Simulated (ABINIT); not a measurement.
The system is FeO.

```
Fe O
1.0
    -1.60210    1.60210    2.08339
     1.60210   -1.60210    2.08339
     1.60210    1.60210   -2.08339
Fe O
1 1
Cartesian
  0.0000 0.0000 0.0000
  0.0000 0.0000 2.0834
```

The cell comes from a database or a generator and needn't be the stable form of this composition.

* Program: ABINIT 10.8.3 (patched build)
* Task: relaxation of cell and atoms
* Functional: LDA
* Potentials or basis: JTH PAW LDA v2.0
* Cutoff: 707 eV
* k mesh: 6 × 6 × 6
* Occupations: fermi-dirac, width 0.05 eV
* Spin: collinear spin, ferromagnetic start
* Starting moments: [3.0, 0.0] μB

At the start: pressure -22.3 GPa; volume 10.70 Å³/atom.

How do energy, volume and symmetry change on relaxing?

Over 12 steps the energy falls by 132.8 meV/atom and the volume is 9.06 Å³/atom (-15.2 %); space group Fm-3m (No. 225, to 0.05 Å); moment 3.72 μB per cell.

The path:
```tsv
step	energy change (eV)	largest force (eV/Å)	pressure (GPa)	volume (Å³)
1	0.0000	0.0000	-22.31	21.39
2	-0.1631	0.0000	-13.87	19.96
3	-0.2484	0.0000	4.71	17.97
4	-0.2573	0.0000	0.26	18.28
5	-0.2613	0.0000	-0.49	18.28
6	-0.2648	0.0000	-0.21	18.16
7	-0.2647	0.0000	1.20	18.04
8	-0.2653	0.0000	-0.31	18.16
9	-0.2654	0.0000	-0.23	18.15
10	-0.2655	0.0000	0.13	18.12
11	-0.2655	0.0000	-0.08	18.14
12	-0.2655	0.0000	0.00	18.13
```

Final structure:
```yaml
crystal:
  lattice:
    - [-1.47437, 1.47437, 2.08506]
    - [1.47437, -1.47437, 2.08506]
    - [1.47437, 1.47437, -2.08506]
  atoms:
    - { symbol: Fe, position: [0.00000, 0.00000, 0.00000] }
    - { symbol: O, position: [0.50000, 0.50000, 0.00000] }
```

Caveat: the k mesh is coarse (spacing up to 0.46 Å⁻¹), so the values aren't converged; the volume moved by over 15 %; a cell with one magnetic atom can't hold antiferromagnetic order, which such compounds often take.

The LDA cell relaxation behind this (2 atoms in its input) took 7.5 min on one thread of Arm Neoverse V1. The command was `abinit run.abi > log 2>&1`. The host was shared with other jobs, which can slow a run.
